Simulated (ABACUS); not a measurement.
# Pa (I4/mmm) in ABACUS: tuning ks solver

Aim: find the choice of ks solver that runs Pa fastest, at RPBE. This setting moves, with any that are tied to it; all else stays.

Everything below comes from runs of ABACUS 3.10.1. Logs are shortened: lines on timing, memory, paths and dates and some standing lists are left out, and cuts for length are marked.

### Step 1. Starting point

The structure is tetragonal, space group I4/mmm (No. 139). Conventional cell: a = 3.925 Å, b = 3.925 Å, c = 3.238 Å, α = 90.00°, β = 90.00°, γ = 90.00°. Pa (site symmetry 4/mmm) is surrounded by 10 Pa at 3.21 to 3.24 Å.

### Step 2. With ks solver dav

INPUT reads:

```
INPUT_PARAMETERS
suffix              Pa
calculation         scf
basis_type          pw
pseudo_dir          ./
symmetry            1
dft_functional      GGA_X_RPBE+GGA_C_PBE
ecutwfc             83
pseudo_rcut         10
nspin               1
nbands              16
ks_solver           dav
smearing_method     gauss
smearing_sigma      0.00734986
scf_thr             1e-08
scf_nmax            60
mixing_type         broyden
mixing_beta         0.7
cal_force           1
cal_stress          1
kpar                4
```

STRU reads:

```
ATOMIC_SPECIES
Pa 231.0359 Pa.upf

LATTICE_CONSTANT
1.8897261246

LATTICE_VECTORS
-1.9625000000 1.9625000000 1.6190000000
1.9625000000 -1.9625000000 1.6190000000
1.9625000000 1.9625000000 -1.6190000000

ATOMIC_POSITIONS
Direct

Pa
0.0
1
0.0000000000 0.0000000000 0.0000000000 1 1 1
```

KPT reads:

```
K_POINTS
0
Gamma
9 9 9 0 0 0
```

Potentials or basis: PseudoDojo NC SR 0.4.1 PBE standard, unnamed-code NC actinides, plane waves.

Launch:

```sh
OMP_NUM_THREADS=1 mpirun -np 4 abacus > log
```

running log:

```text
[... set-up lines left out ...]
 PW ALGORITHM --------------- ION=   1  ELEC=   1--------------------------------

 Density error is 0.418988652151
                          Error Threshold = 0.01
----------------------------------------------------------
     Energy           Rydberg                 eV
----------------------------------------------------------
 E_KohnSham     -386.5320588761      -5259.0384603871
 E_Harris       -396.0730741186      -5388.8506323894
 E_Fermi        1.8775179992         25.5449428872
----------------------------------------------------------

 PW ALGORITHM --------------- ION=   1  ELEC=   2--------------------------------

 Density error is 0.182778517737
                          Error Threshold = 0.00182168979196
----------------------------------------------------------
     Energy           Rydberg                 eV
----------------------------------------------------------
 E_KohnSham     -386.6274726971      -5260.3366320197
 E_Harris       -380.5517513483      -5177.6722022162
 E_Fermi        1.7312333737         23.5546384501
----------------------------------------------------------

 PW ALGORITHM --------------- ION=   1  ELEC=   3--------------------------------

 Density error is 0.00826754582772
                          Error Threshold = 0.000794689207551
----------------------------------------------------------
     Energy           Rydberg                 eV
----------------------------------------------------------
 E_KohnSham     -386.6762112866      -5260.9997545496
 E_Harris       -387.9582175546      -5278.4423446663
 E_Fermi        1.8013482905         24.5086008333
----------------------------------------------------------

 PW ALGORITHM --------------- ION=   1  ELEC=   4--------------------------------

 Density error is 0.00150797820125
                          Error Threshold = 3.59458514249e-05
----------------------------------------------------------
     Energy           Rydberg                 eV
----------------------------------------------------------
 E_KohnSham     -386.6789723372      -5261.0373205707
 E_Harris       -386.1261456786      -5253.5157280071
 E_Fermi        1.7840428608         24.2731483831
----------------------------------------------------------

 PW ALGORITHM --------------- ION=   1  ELEC=   5--------------------------------

 Density error is 1.05031154161e-05
                          Error Threshold = 6.55642696197e-06
----------------------------------------------------------
     Energy           Rydberg                 eV
----------------------------------------------------------
 E_KohnSham     -386.6793409266      -5261.0423354859
 E_Harris       -386.7214410722      -5261.6151373533
 E_Fermi        1.7897402245         24.3506649931
----------------------------------------------------------

 PW ALGORITHM --------------- ION=   1  ELEC=   6--------------------------------

 Density error is 2.69303171408e-07
                          Error Threshold = 4.56657192005e-08
----------------------------------------------------------
     Energy           Rydberg                 eV
----------------------------------------------------------
 E_KohnSham     -386.6793615582      -5261.0426161941
 E_Harris       -386.6839423277      -5261.1049407605
 E_Fermi        1.7892871545         24.3445006590
----------------------------------------------------------

 PW ALGORITHM --------------- ION=   1  ELEC=   7--------------------------------

 Density error is 1.46859527525e-07
                          Error Threshold = 1.17088335395e-09
----------------------------------------------------------
     Energy           Rydberg                 eV
----------------------------------------------------------
 E_KohnSham     -386.6793616729      -5261.0426177546
 E_Harris       -386.6739190793      -5260.9685674696
 E_Fermi        1.7892126756         24.3434873224
----------------------------------------------------------

 PW ALGORITHM --------------- ION=   1  ELEC=   8--------------------------------

 Density error is 7.93775842778e-10
                          Error Threshold = 6.38519684892e-10
----------------------------------------------------------
     Energy           Rydberg                 eV
----------------------------------------------------------
 E_KohnSham     -386.6793617037      -5261.0426181739
 E_KS(sigma->0) -386.6788605407      -5261.0357995011
 E_Harris       -386.6796214291      -5261.0461519190
 E_band         -39.2516264996       -534.0457761629
 E_one_elec     -139.3479106605      -1895.9255893775
 E_Hartree      70.7152957243        962.1309576048
 E_xc           -41.7157917450       -567.5724643127
 E_Ewald        -276.3299526965      -3759.6618847429
 E_entropy(-TS) -0.0010023261        -0.0136373456
 E_descf        0.0000000000         0.0000000000
 E_exx          0.0000000000         0.0000000000
 E_Fermi        1.7892669492         24.3442257525
----------------------------------------------------------

 charge density convergence is achieved
 final etot is -5261.0426182 eV
 EFERMI = 24.344225752 eV

 STATE ENERGY(eV) AND OCCUPATIONS    NSPIN == 1
 1/19 kpoint (Cartesian) = 0.0000 0.0000 0.0000 (2153 pws)
       1       -65.3450     0.00274348
       2       -65.2751     0.00274348
       3       -65.2590     0.00274348
       4       -65.2590     0.00274348
       5       -65.2420     0.00274348
       6       -17.5786     0.00274348
[... 8 lines left out ...]
      15        26.2544        0.00000
      16        26.2544        0.00000

 2/19 kpoint (Cartesian) = 0.028309 0.0000 -0.034315 (2143 pws)
       1       -65.3451      0.0219479
       2       -65.2748      0.0219479
       3       -65.2588      0.0219479
       4       -65.2588      0.0219479
       5       -65.2417      0.0219479
       6       -17.5152      0.0219479
[... 8 lines left out ...]
      15        26.1356        0.00000
      16        26.2923        0.00000

 3/19 kpoint (Cartesian) = 0.056617 0.0000 -0.068629 (2139 pws)
       1       -65.3454      0.0219479
       2       -65.2740      0.0219479
       3       -65.2585      0.0219479
       4       -65.2584      0.0219479
       5       -65.2409      0.0219479
       6       -17.3506      0.0219479
[... 8 lines left out ...]
      15        25.8033        0.00000
      16        26.1396        0.00000

 4/19 kpoint (Cartesian) = 0.084926 0.0000 -0.10294 (2143 pws)
       1       -65.3457      0.0219479
       2       -65.2732      0.0219479
       3       -65.2581      0.0219479
       4       -65.2578      0.0219479
       5       -65.2400      0.0219479
       6       -17.1560      0.0219479
[... 8 lines left out ...]
      15        25.6867        0.00000
      16        26.3380        0.00000

 5/19 kpoint (Cartesian) = 0.11323 0.0000 -0.13726 (2152 pws)
       1       -65.3459      0.0219479
       2       -65.2728      0.0219479
       3       -65.2579      0.0219479
       4       -65.2573      0.0219479
       5       -65.2394      0.0219479
       6       -17.0243      0.0219479
[... 8 lines left out ...]
      15        26.2046        0.00000
      16        26.5100        0.00000

 6/19 kpoint (Cartesian) = -0.028309 -0.028309 0.068629 (2145 pws)
       1       -65.3453      0.0219479
       2       -65.2742      0.0219479
       3       -65.2588      0.0219479
       4       -65.2584      0.0219479
       5       -65.2409      0.0219479
       6       -17.3872      0.0219479
[... 8 lines left out ...]
      15        25.8954        0.00000
      16        26.1948        0.00000

[... levels at 13 further k points ...]

------------------------------------------------------------------------------------------
 TOTAL-FORCE (eV/Angstrom)
------------------------------------------------------------------------------------------
                       Pa1         0.0000000000         0.0000000000         0.0000000000
------------------------------------------------------------------------------------------

----------------------------------------------------------------
 TOTAL-STRESS (KBAR)
----------------------------------------------------------------
        26.2007059112         0.0000000000         0.0000000000
         0.0000000000        26.2007059112        -0.0000000000
         0.0000000000         0.0000000000        14.8073039107
----------------------------------------------------------------
 TOTAL-PRESSURE: 22.402905 KBAR

 --------------------------------------------
 !FINAL_ETOT_IS -5261.0426181739258027 eV
 --------------------------------------------
```

Run time: 19 s. Hardware: 4 MPI ranks of Intel Xeon Platinum 8259CL at 2.50GHz (Skylake/Cascade Lake), shared host; peak memory 0.32 GiB.

Results:

```yaml
Free_energy: -5261.0426 eV
Pressure: 2.2 GPa
Band_gap_on_the_k_mesh: none (metal or under the smearing width)
```

### Step 3. With ks solver cg

INPUT: that of step 2 with these lines changed.

```diff
@@ -11,3 +11,3 @@
 nbands              16
-ks_solver           dav
+ks_solver           cg
 smearing_method     gauss
```

STRU is that of step 2.

KPT is that of step 2.

Potentials or basis: PseudoDojo NC SR 0.4.1 PBE standard, unnamed-code NC actinides, plane waves.

Launch:

```sh
OMP_NUM_THREADS=1 mpirun -np 4 abacus > log
```

It took 41 s on 4 MPI ranks of Intel Xeon Platinum 8259CL at 2.50GHz (Skylake/Cascade Lake), shared host; peak memory 0.32 GiB.

The run converged. Its results:

| Property | Result |
| --- | --- |
| Free energy | -5261.0426 eV |
| Pressure | 2.3 GPa |
| Band gap on the k mesh | none (metal or under the smearing width) |

### Step 4. With ks solver dav_subspace

INPUT: that of step 3 with these lines changed.

```diff
@@ -11,3 +11,3 @@
 nbands              16
-ks_solver           cg
+ks_solver           dav_subspace
 smearing_method     gauss
```

STRU is that of step 3.

KPT is that of step 3.

Launch:

```sh
OMP_NUM_THREADS=1 mpirun -np 4 abacus > log
```

Run time: 18 s. Hardware: 4 MPI ranks of Intel Xeon Platinum 8259CL at 2.50GHz (Skylake/Cascade Lake), shared host; peak memory 0.32 GiB.

It converged, with:

* Free energy: -5261.0426 eV
* Pressure: 2.3 GPa
* Band gap on the k mesh: none (metal or under the smearing width)

### Step 5. With ks solver bpcg

INPUT: that of step 4 with these lines changed.

```diff
@@ -11,3 +11,3 @@
 nbands              16
-ks_solver           dav_subspace
+ks_solver           bpcg
 smearing_method     gauss
```

STRU is that of step 4.

KPT is that of step 4.

Launch:

```sh
OMP_NUM_THREADS=1 mpirun -np 4 abacus > log
```

It took 1.9 min on 4 MPI ranks of Intel Xeon Platinum 8259CL at 2.50GHz (Skylake/Cascade Lake), shared host; peak memory 0.32 GiB.

It converged, with:

```
Free energy            : -5261.0426 eV
Pressure               : 2.2 GPa
Band gap on the k mesh : none (metal or under the smearing width)
```

### Step 6. Result

```csv
ks solver,energy less the last converged row (meV/atom),SCF cycles,wall time (s)
dav,0.00,8,19
cg,0.00,12,41
dav_subspace,0.00,7,18
bpcg,0.00,31,110
```

Fastest here: dav_subspace (18 s), level within noise with dav; slowest of those that converged: bpcg (110 s). These are single runs, one after another on one machine, so differences under about a fifth mean little.

Caveats: the potentials were made for another functional, which shifts forces and pressure; spin-orbit coupling is left out, which moves the levels of the heavy elements.
